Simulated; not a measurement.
TiPd: elastic constants with LDA

Crystal: TiPd.

```
CELL_PARAMETERS angstrom
3.18000 0.00000 0.00000
0.00000 3.18000 0.00000
0.00000 0.00000 3.18000
ATOMIC_POSITIONS crystal
Pd 0.00000 0.00000 0.00000
Ti 0.50000 0.50000 0.50000
```

```json
{
 "Program": "unnamed code",
 "Task": "elastic constants",
 "Functional": "LDA",
 "Potentials or basis": "built-in PAW",
 "Cutoff": "420 eV (not typed: the program's choice for these potentials)",
 "k mesh": "6 × 6 × 6",
 "Occupations": "fermi-dirac, width 0.05 eV",
 "Spin": "no spin polarisation",
 "Atoms under strain": "clamped"
}
```

```
Pressure                                    : -11.9 GPa
Band gap on the k mesh                      : none (metal or under the smearing width)
Clamped-ion elastic constants C11, C12, C44 : 88, 147, 43 GPa
Voigt bulk modulus                          : 128 GPa
```

Levels at points of the mesh, in eV from the Fermi level:
```csv
k point,band 12,band 13,band 14,band 15,band 16,band 17,band 18,band 19
"(0.00, 0.00, 0.00)",-3.08,-3.08,-3.08,0.40,0.40,2.08,2.08,2.08
"(0.00, 0.00, -0.50)",-3.37,-3.37,-2.69,-0.89,-0.64,0.32,0.32,1.47
"(0.00, -0.50, -0.50)",-4.00,-2.00,-0.80,0.45,0.45,0.82,2.11,2.11
"(-0.50, -0.50, -0.50)",-1.95,-1.95,-1.72,-1.72,-1.72,2.26,2.26,6.50
```

Elastic tensor in Voigt notation (GPa, ions clamped, in the Cartesian axes of the cell as first typed):
```
 88 147 147   0   0   0
147  88 147   0   0   0
147 147  88   0   0   0
  0   0   0  43   0   0
  0   0   0   0  43   0
  0   0   0   0   0  43
```

Run time: 1.3 s on 2 threads of AMD EPYC 9R45 96-Core Processor (Zen 5), with other jobs on the host, peak memory 0.4 GiB.

Caveat: the cell is more than 3 GPa from zero pressure, which shifts response properties; the elastic tensor has a negative eigenvalue, so either the cell is unstable as it stands or the mesh is too thin; the PAW data sets come from PBE, with cores solved anew for the run's functional, which leaves a small shift of forces and pressure.
